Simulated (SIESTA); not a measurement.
# TiAu under changes of volume

One of the cells (17.588 Å³/atom); the others are scaled copies at fixed shape and fractional positions:

```
Au Ti
1.0
     2.98648    0.00000    0.00000
    -1.49324    2.58636    0.00000
     0.00000    0.00000    4.55402
Au Ti
1 1
Cartesian
  0.0000 1.7242 2.2770
  0.0000 0.0000 0.0000
```

Measurements of this composition are mostly on another form, of space group No. 51.

* Program: SIESTA 5.4.2
* Functional: LDA
* Potentials or basis: PseudoDojo 0.4 standard (LDA files)
* Basis: DZP (energy shift 0.003 Ry; two zetas on semicore shells)
* Grid cutoff: 800 Ry
* Energy shift: 0.003 Ry
* k mesh: 10 × 10 × 6
* Occupations: fermi-dirac, width 0.05 eV
* Spin: no spin polarisation

```tsv
volume (Å³/atom)	energy over the lowest point (meV/atom)	pressure (GPa)
16.533	0.00	-3.1
16.884	10.49	-6.2
17.236	27.18	-8.8
17.588	49.17	-11.0
17.940	75.73	-13.0
18.291	?	?
18.643	140.90	-16.3
```

Q: What does the run at 18.291 Å³/atom give?

A: Energy over the lowest point 106.53 meV/atom; pressure -14.8 GPa.

Worked out: A Birch-Murnaghan fit of order 3 (a polynomial in V^(-2/3)) to the other rows has its minimum at 16.18 Å³/atom, just outside them, with B0 = V·E''(V) = 163 GPa and B' = 4.8 at fixed shape and positions, which overstates the stiffness. It gives 106.48 meV/atom at 18.291 Å³/atom, against the run's 106.53, and -dE/dV = -14.9 GPa, against -14.8.

Energies are extrapolated to zero smearing.

Caveats: short orbitals over semicore shells can move pressures by several GPa; the basis of atomic orbitals isn't converged, which shifts pressures, moduli and gaps.

Timing: 7 timed runs behind this (LDA single point; inputs of 2 atoms) took 67 to 80 s of wall time each (median 72 s), on one thread of Arm Neoverse V1. Launch command of the longest: `siesta < TiAu.fdf > TiAu.out 2>&1`. The hosts were shared, so the times are rough.
